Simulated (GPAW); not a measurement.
Runs of GPAW 26.7.0 on Ni. Symmetry: Fm-3m, No. 225, cubic system. The conventional cell has a = 3.475 Å, b = 3.475 Å, c = 3.475 Å, α = 90.00°, β = 90.00°, γ = 90.00°. Ni (site symmetry m-3m) is surrounded by 12 Ni at 2.46 Å. 

```tsv
task	level	potentials or basis	cell	band path	band points	optimizer	fmax	max steps	gap on the mesh (eV)	pressure (GPa)	moment (μB)
band structure	LDA	the program's PAW data sets (release 1.2.1) made for this functional, pw	as given	GXWKGLUWLK,UX	80	-	-	-	-	-8.2	0.62
relaxation of cell and atoms	RPBE+D3(BJ)	the program's PAW data sets (release 1.2.1) made for this functional, pw	relaxed	-	-	LBFGS	0.05 eV/Å	40	none	0.7	0.63
band structure	PBEsol	PAW data sets generated in the run's folder for this functional, pw	as given	GXWKGLUWLK,UX	60	-	-	-	-	(a)	0.63
relaxation of cell and atoms	PBEsol+D3(BJ)	PAW data sets generated in the run's folder for this functional, pw	relaxed to -1 GPa	-	-	LBFGS	0.02 eV/Å	60	none	-0.9	0.63
relaxation of cell and atoms	LDA	the program's PAW data sets (release 1.2.1) made for this functional, pw	relaxed to -1 GPa	-	-	BFGS	0.05 eV/Å	40	none	-0.9	0.62
```

Alike in all rows: spin collinear, ferromagnetic start; k mesh 13 × 13 × 13; cutoff (eV) 600; smearing fermi-dirac 0.05 eV.

Task: Fill in the values left out.

Result: (a) 0.6.

Caveats: the stock nickel data set gives pressures a few GPa off other programs; each step starts from the last one's moments, so a moment once lost doesn't come back (some runs); the real-space grid changes only in steps as the cell moves (some runs); pairwise dispersion overbinds metals, which lowers pressure and volume (some runs).

A gap of «none» marks a metal or a gap under the smearing width.

Runs at the PBE level aren't shown here.

Wall times: PBEsol band structure, 26 s; LDA band structure, 26 s; LDA cell relaxation, 49 s; PBEsol+D3(BJ) cell relaxation, 52 s; RPBE+D3(BJ) cell relaxation, 55 s. They ran on one thread of Arm Neoverse V2. This isn't a like-for-like benchmark. The hosts were shared, so the times are rough.
